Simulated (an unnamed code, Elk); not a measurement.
# Density of states of Ga

```xyz
2
Lattice="1.4500 -4.0650 0.0000 1.4500 4.0650 0.0000 0.0000 0.0000 3.1700" Properties=species:S:1:pos:R:3 pbc="T T T"
Ga    1.4500   -2.9837    0.7925
Ga    1.4500    2.9837    2.3775
```

The structure is an experimental refinement, used without relaxation.

All numbers below come from Elk 11.2.3 with local patches, DFT, PBE, all-electron APW+lo, Dirac cores, scalar-relativistic bands.

Numerical set-up: a Γ-centred 12×12×10 k mesh, Fermi–Dirac smearing of 0.0816 eV, R·Kmax = 8 on the mean sphere radius, lmax = 10, no spin polarisation; the unnamed code's LAPW agrees with Elk's plain run of this crystal in finding no gap (where the two part, Elk's levels and gaps are left out).

Question: Which of the resolved shells contributes most within 0.3 eV of the Fermi level?

Answer: Ga p, with 31 % of all states there; Ga s follows with 17 %.

Question: Tabulate the density of states.

Answer: States per eV and cell, averaged over 0.4 eV, from -5.9 to 3.9 eV, with energies (bin centres) from the Fermi level; empty bins are left out. The partial columns, the largest 4 alone, are parts inside the muffin-tin spheres by angular momentum, or the part between the spheres (interstitial), summed over atoms of an element.
```
E (eV)  total  interstitial  Ga p  Ga s  Ga d
  -5.8   0.58          0.25  0.07  0.24  0.01
  -5.4   0.60          0.26  0.08  0.25  0.01
  -5.0   0.62          0.27  0.09  0.25  0.02
  -4.7   0.60          0.26  0.09  0.23  0.01
  -4.3   0.55          0.24  0.09  0.21  0.01
  -3.9   0.56          0.25  0.10  0.20  0.01
  -3.5   0.62          0.28  0.13  0.19  0.01
  -3.1   0.68          0.31  0.16  0.18  0.02
  -2.7   0.66          0.32  0.18  0.14  0.02
  -2.3   0.63          0.32  0.19  0.10  0.02
  -2.0   0.74          0.38  0.25  0.09  0.02
  -1.6   0.86          0.43  0.29  0.11  0.03
  -1.2   0.84          0.42  0.28  0.12  0.03
  -0.8   0.73          0.35  0.24  0.11  0.03
  -0.4   0.64          0.31  0.21  0.09  0.03
   0.0   0.70          0.33  0.22  0.11  0.03
   0.4   0.83          0.39  0.25  0.15  0.04
   0.7   0.84          0.40  0.25  0.15  0.04
   1.1   0.85          0.40  0.27  0.13  0.04
   1.5   0.89          0.43  0.29  0.12  0.05
   1.9   0.98          0.47  0.33  0.12  0.05
   2.3   1.01          0.49  0.35  0.11  0.05
   2.7   0.93          0.45  0.33  0.10  0.05
   3.1   0.92          0.43  0.33  0.09  0.05
   3.4   0.91          0.43  0.34  0.09  0.05
   3.8   0.85          0.40  0.32  0.08  0.05
```

Wall time of the runs with 2 atoms in the input: unnamed code, 2 min on one thread (processor not recorded). Some hosts were shared, so the times are rough. The unnamed code was a development build.
